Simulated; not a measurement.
Field gradients at the nuclei in Ta₅N₆

The cell is a COD entry, its atoms then relaxed with PBE in this cell.

Space group P6_3/mcm (No. 193); a = 5.1760, c = 10.3530 Å, γ = 120.00°.

```
site  Wyckoff  site symmetry       x       y       z
 Ta1       4d            3.2  0.3333  0.6667  0.0000
 Ta5       6g            m2m  0.3248  0.0000  0.2500
   N      12k            ..m  0.3377  0.0000  0.6215
```

One atom of each set is listed.

Computed with an electronic-structure code: DFT, PBE, plane waves and PAW (field gradients read without the response of the frozen cores, which leaves them typically 4 to 6 % off), scalar-relativistic, 420 eV cutoff, Γ-centred 8×8×4 k-points, Fermi–Dirac smearing 0.05 eV.

C_Q = eQV_zz/h, which is 24.18 MHz for Q = 1 b and V_zz = 10²¹ V/m²; η = (V_xx − V_yy)/V_zz.

Ta-181: I = 7/2, Q = 3170 mb; 14N: I = 1, Q = 20.44 mb. Quadrupole moments are those of Pyykkö's year-2017 table.

```tsv
site	atoms	first shell	V_zz (10²¹ V/m²)	η	C_Q (MHz)
Ta1	4	6 N at 2.13 Å	-1.13	0.00	-86.5
Ta5	6	6 N at 2.17–2.20 Å	-8.00	0.07	-613
N	12	5 Ta at 2.13–2.20 Å	-0.74	0.98	-0.366
```

An axis of threefold or higher order runs through Ta1, so V_zz lies along it and η is zero.

At this cell the PBE pressure is 7 GPa, so with PBE the cell would grow if it were relaxed. The run finds no gap above 0.1 eV (a metal, or nearly one), so the gradients can move by 10 % or more with the k-mesh. Without spin–orbit coupling the gradients at and beside Ta can be off by some per cent, at some sites by more. Where η is near 1 the sign of V_zz means little.

The relaxation (4 steps) took 2.3 min of wall time (2.3 min of CPU time) and 1 GiB at its peak, on 1 thread of Intel Xeon Platinum 8259CL CPU @ 2.50GHz (Skylake/Cascade Lake) (x86_64; 8 cores open to the job, memory cap 3.0 GiB, no GPU), a shared host with a load of 0.4 a core.
